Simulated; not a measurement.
H4NF (P6_3mc) from a database structure, relaxed with r2SCAN+rVV10. It is hexagonal, P6_3mc (No. 186); a = 4.413 Å, c = 7.135 Å in the conventional setting, 10.03 Å³ an atom. H has 1 N at 1.04 Å and 1 F at 1.65 Å; N has 4 H at 1.04 Å; F has 4 H at 1.65 Å.

```yaml
crystal:
  lattice:
    - [4.41293, 0.00000, 0.00000]
    - [-2.20647, 3.82171, 0.00000]
    - [0.00000, 0.00000, 7.13546]
  atoms:
    - { symbol: H, position: [0.53817, 0.07633, 0.92310] }
    - { symbol: H, position: [0.53817, 0.46183, 0.92310] }
    - { symbol: H, position: [0.33333, 0.66667, 0.22879] }
    - { symbol: H, position: [0.66667, 0.33333, 0.72879] }
    - { symbol: H, position: [0.46183, 0.53817, 0.42310] }
    - { symbol: H, position: [0.92367, 0.46183, 0.92310] }
    - { symbol: H, position: [0.46183, 0.92367, 0.42310] }
    - { symbol: H, position: [0.07633, 0.53817, 0.42310] }
    - { symbol: N, position: [0.33333, 0.66667, 0.37472] }
    - { symbol: N, position: [0.66667, 0.33333, 0.87472] }
    - { symbol: F, position: [0.33333, 0.66667, 0.99738] }
    - { symbol: F, position: [0.66667, 0.33333, 0.49738] }
```

3 runs of the program on this cell differ in the functional (and in the settings that go with it). Levels are in eV from each run's valence top; v1 is the last filled band, c1 the first empty one.

Run A, mean stress +0.3 GPa (compression positive):

| point | v2 | v1 | c1 | c2 |
| --- | --- | --- | --- | --- |
| Γ | -0.26 | -0.26 | 6.59 | 9.30 |
| M | -0.06 | -0.03 | 9.05 | 9.60 |
| K | -0.14 | 0.00 | 9.09 | 10.30 |

Run B, mean stress +2.2 GPa (compression positive):

| point | v2 | v1 | c1 | c2 |
| --- | --- | --- | --- | --- |
| Γ | -0.26 | -0.26 | 6.03 | 8.73 |
| M | -0.06 | -0.02 | 8.51 | 8.95 |
| K | -0.14 | 0.00 | 8.54 | 9.66 |

Run C, mean stress +0.2 GPa (compression positive):

| point | v2 | v1 | c1 | c2 |
| --- | --- | --- | --- | --- |
| Γ | -0.28 | -0.28 | 8.62 | 11.33 |
| M | -0.07 | -0.03 | 11.06 | 11.66 |
| K | -0.15 | 0.00 | 11.08 | 12.36 |

Question: Match the runs to PBE, r2SCAN, PBE0.

Answer: A is r2SCAN, B is PBE, C is PBE0. In order of the gap: PBE 6.03, r2SCAN 6.59, PBE0 8.62 eV.

Spin-unpolarised throughout; all numbers are computed.

The program warns that its thresholds are loose for a hybrid's stress.

The meshes of the hybrids are coarse, so their gaps aren't converged to the digits shown.

Cost: 5 timed runs behind this (inputs of 12 atoms) took 5.4 to 36 s of wall time each (median 10 s), on one NVIDIA H100 GPU, with 2 threads of AMD EPYC 7R13 (Zen 3). Among them: PBE band structure, 5.4 s; r2SCAN+rVV10 relaxation, 10 s; r2SCAN single point, 10 s; PBE0 single point, 36 s. Each time covers all that its run computed. The hosts were shared, so the times are rough. The program was a development build.
